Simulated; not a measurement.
Here is a calculation.

The input input.yaml:

```yaml
crystal:
  lattice:
    - [0.0, 3.328, 3.328]
    - [3.328, 0.0, 3.328]
    - [3.328, 3.328, 0.0]
  atoms:
    - { symbol: Au, position: [0.0, 0.0, 0.0] }
    - { symbol: Sb, position: [0.75, 0.75, 0.75] }
    - { symbol: Sb, position: [0.25, 0.25, 0.25] }
hamiltonian:
  xc: r2scan
  pseudopotentials: { kind: paw }
kpoints:
  mp_grid: { grid: [7, 7, 7] }
scf:
  occupations: { method: fermi_dirac, width: 0.05 }
output:
  forces: true
  stress: true
  eigenvalues: true
relax:
  f_tol: 0.01
  max_steps: 40
  cell: { stress_tol: 0.05, p_target: 5.0 }
```

Potentials or basis: built-in PAW.

Run with:

```console
$ dft run input.yaml --threads 2 --pin off --max-ram 5632MiB --backend cpu --events-out ev --progress --plain --runs-dir out
```

Problem. What does it give for the space group after relaxing (to 0.05 Å)?

Solution. Fm-3m (No. 225).

Problem. What does it give for the relaxed volume?

Solution. 25.22 Å³/atom.

Problem. Predict the band gap on the k mesh.

Solution. None (metal or under the smearing width).

Final structure:
```yaml
crystal:
  lattice:
    - [0.00000, 3.35695, 3.35695]
    - [3.35695, 0.00000, 3.35695]
    - [3.35695, 3.35695, 0.00000]
  atoms:
    - { symbol: Au, position: [0.00000, 0.00000, 0.00000] }
    - { symbol: Sb, position: [0.75000, 0.75000, 0.75000] }
    - { symbol: Sb, position: [0.25000, 0.25000, 0.25000] }
```

Caveat: the PAW data sets come from PBE, with cores solved anew for the run's functional, which leaves a small shift of forces and pressure. Zero-point motion and thermal expansion aren't in these numbers.

Cost: the r2SCAN cell relaxation behind this (3 atoms in its input) took 18 s of wall time on 2 threads of Arm Neoverse V1, with a peak memory of 0.59 GiB. The host was shared, so the time is rough. The program was a development build.
